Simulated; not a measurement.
Runs of the program on MoS2. It takes space group R-3m (No. 166, trigonal). The conventional cell has a = 3.171 Å, b = 3.171 Å, c = 18.345 Å, α = 90.00°, β = 90.00°, γ = 120.00°. Mo (site symmetry -3m) has 6 S at 2.39 Å as nearest neighbours. Around S (site symmetry 3m) lie 3 Mo at 2.39 Å. Measurements of this composition are mostly on another form, of space group No. 194.

```csv
level,U,cell,target pressure (GPa),hubbard projectors,double counting,gap on the mesh (eV),pressure (GPa),relaxed volume (Å³/atom)
PBEsol,-,relaxed to 30 GPa,30,-,-,none,30.0,-
PBEsol+U,Mo d U = 2 eV,relaxed,-,ortho-atomic (the default),fll (the default),none,0.0,17.16
PBEsol+U,Mo d U = 5 eV,relaxed,-,ortho-atomic (the default),fll (the default),none,0.0,17.08
PBEsol+D3(BJ),-,relaxed,-,-,-,none,0.0,(a)
PBEsol,-,relaxed to 10 GPa,10,-,-,none,10.0,-
```

Alike in all rows: task relaxation of cell and atoms; potentials or basis built-in PAW; no spin polarisation; k mesh 10 × 10 × 10; cutoff (eV) 420; smearing fermi-dirac 0.05 eV.

Task: Estimate the missing entries.

Result: (a) 15.89.

Caveats: the plane-wave basis is chosen anew once the cell has moved, so the energies of steps on either side of that aren't comparable; the PAW data sets come from PBE, with cores solved anew for the run's functional, which leaves a small shift of forces and pressure; the volume moved by over 15 % (some runs); U without spin polarisation on a metal has little footing (some runs); pairwise dispersion overbinds metals, which lowers pressure and volume (some runs).

A k mesh can miss the band edges, and the runs leave out spin-orbit coupling on Mo.

A gap of «none» marks a metal or a gap under the smearing width.

Wall time of the runs with 3 atoms in the input: PBEsol+D3(BJ) cell relaxation, 39 s; PBEsol cell relaxation (2 runs), 45 s each; PBEsol+U cell relaxation (2 runs), 43 to 53 s each. They ran on 2 threads of Intel Xeon at 2.5 GHz (Skylake/Cascade Lake). Launch command: `dft run input.yaml --threads 2 --pin off --max-ram 5632MiB --backend cpu --events-out ev --progress --plain --runs-dir out`. This isn't a like-for-like benchmark. The hosts were shared with other jobs. The program was a development build.
